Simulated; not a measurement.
**CaF$_{2}$: moving F off its site**

CaF$_{2}$, Fm-3m, a = 5.510 Å. The program: PBE, PAW, 420 eV, Γ-centred 4×4×4 mesh on 12 atoms, Gaussian smearing 0.05 eV; no spin polarisation.

```
CELL_PARAMETERS angstrom
5.51044 0.00000 0.00000
0.00000 -5.51044 0.00000
0.00000 0.00000 -5.51044
ATOMIC_POSITIONS crystal
Ca 0.00000 0.00000 0.00000
Ca 0.50000 0.50000 0.00000
Ca 0.50000 0.00000 0.50000
Ca 0.00000 0.50000 0.50000
F 0.25000 0.25000 0.25000
F 0.75000 0.75000 0.25000
F 0.75000 0.25000 0.75000
F 0.25000 0.75000 0.75000
F 0.75000 0.75000 0.75000
F 0.25000 0.25000 0.75000
F 0.25000 0.75000 0.25000
F 0.75000 0.25000 0.25000
```

Atom 5 (F) moves by x along the unit vector (0.000, 0.000, 1.000), with its periodic images; all else is held. y is the free energy of the cell over the start, F the force along the path summed over the moved atoms. Symmetry makes y even in x.

```
 x (Å) y (meV) F (eV/Å)
-0.450    493.4      2.35
-0.150     51.6      0.69
 0.000      0.0      0.00
 0.075     12.8     -0.34
 0.225        ?         ?
 0.300    211.0     -1.45
 0.375    335.3     -1.87
```

Q: Fit y = c2 x² + c4 x⁴ to the energies of the other rows, give the force constant, and predict energy and force of the missing row.

A: Least squares on the rows shown. y = 2269.5 x² + 823.41 x⁴. The force constant is 2 c2 = 4.54 eV/Å² (for all images moving together, not for a lone atom). The force −dy/dx at the missing row is -1.06 eV/Å (computed -1.06). At x = 0.225 the fit asked for gives 117.0 meV. The run gave 117.1 meV, so the fit is 0.1 meV too low, within twice the rms miss on the fitted rows (0.09 meV).

Cost: 7 runs of about 1.9 core-minutes in all, on AMD EPYC 7R43 (Zen 3) (shared hosts).

The fluoride ion sits in a single, nearly harmonic well: the energy rises at every displacement sampled, and the quartic term remains a small correction even at 0.450 Å. Nothing along this path hints at off-centring. Each F⁻ is held in a tetrahedron of Ca²⁺, and a shift along a cube axis shortens two Ca–F contacts while lengthening the other two. Closed-shell repulsion grows faster on the short side than it relaxes on the long side, which probably supplies most of the restoring force and the slight stiffening.

The tetrahedral site makes the quadratic term isotropic, so the force constant of 4.54 eV/Å² applies to any direction of the same collective displacement. The anharmonic part does not carry over: a cubic term, absent along the cube axes by symmetry, is allowed along the body diagonals, where moving towards a Ca ion differs from moving away from it. The curve gives no barrier for fluoride migration, which would require a path to a vacant or interstitial site with the neighbours free to relax.
